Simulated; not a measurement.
LuBi2O4Cl (started from an entry of an open crystallographic database) was relaxed with 3 functionals in a plane-wave code, cell and atoms free, the symmetry of the start kept (meshes: PBE-D3(BJ) 6×6×4, r2SCAN+rVV10 6×6×4, PBE-D4 6×6×4). No spin polarisation and no zero-point or thermal motion.

The PBE-D4 result:
```cif
data_structure
_symmetry_space_group_name_H-M 'P4/mmm'
_symmetry_Int_Tables_number 123
_cell_length_a 3.8423
_cell_length_b 3.8423
_cell_length_c 8.8570
_cell_angle_alpha 90.000
_cell_angle_beta 90.000
_cell_angle_gamma 90.000
_cell_volume 130.76
loop_
_atom_site_label
_atom_site_type_symbol
_atom_site_symmetry_multiplicity
_atom_site_Wyckoff_symbol
_atom_site_fract_x
_atom_site_fract_y
_atom_site_fract_z
_atom_site_occupancy
Lu1 Lu 1 a 0.00000 0.00000 0.00000 1
Bi1 Bi 2 h 0.50000 0.50000 0.71988 1
Cl1 Cl 1 b 0.00000 0.00000 0.50000 1
O1 O 4 i 0.50000 0.00000 0.84812 1
```

Space group P4/mmm (No. 123), tetragonal; conventional cell a = 3.842 Å, c = 8.857 Å, 16.35 Å³ an atom. Lu is surrounded by 8 O at 2.35 Å; Bi is surrounded by 4 O at 2.23 Å and 4 Cl at 3.34 Å; Cl is surrounded by 8 Bi at 3.34 Å; O is surrounded by 2 Bi at 2.23 Å and 2 Lu at 2.35 Å.

**Question.** How does the cell change with PBE-D3(BJ)?

**Answer.** a = 3.843 Å, c = 8.848 Å; the volume differs by -0.1 % from PBE-D4's. Lu is surrounded by 8 O at 2.35 Å; Bi is surrounded by 4 O at 2.23 Å and 4 Cl at 3.34 Å; Cl is surrounded by 8 Bi at 3.34 Å (further sites aren't listed).

**Question.** How does the cell change with r2SCAN+rVV10?

**Answer.** a = 3.817 Å, c = 8.844 Å; the volume differs by -1.4 % from PBE-D4's. Lu has 8 O at 2.33 Å; Bi has 4 O at 2.21 Å and 4 Cl at 3.33 Å; Cl has 8 Bi at 3.33 Å (further sites aren't listed).

Wall-clock times with 8 atoms in the input: PBE band structure, 3.9 s; PBE-D4 relaxation, 8.9 s; PBE-D3(BJ) relaxation, 14 s; r2SCAN+rVV10 relaxation, 30 s. They ran on 4 threads of Intel Xeon 6975P-C (Granite Rapids). Launch command: `dft run input.yaml --threads 4 --pin off --max-ram 7372MiB --backend cpu --events-out ev --progress --plain --runs-dir out`. This isn't a like-for-like benchmark. The hosts were shared, and the program was a development build.
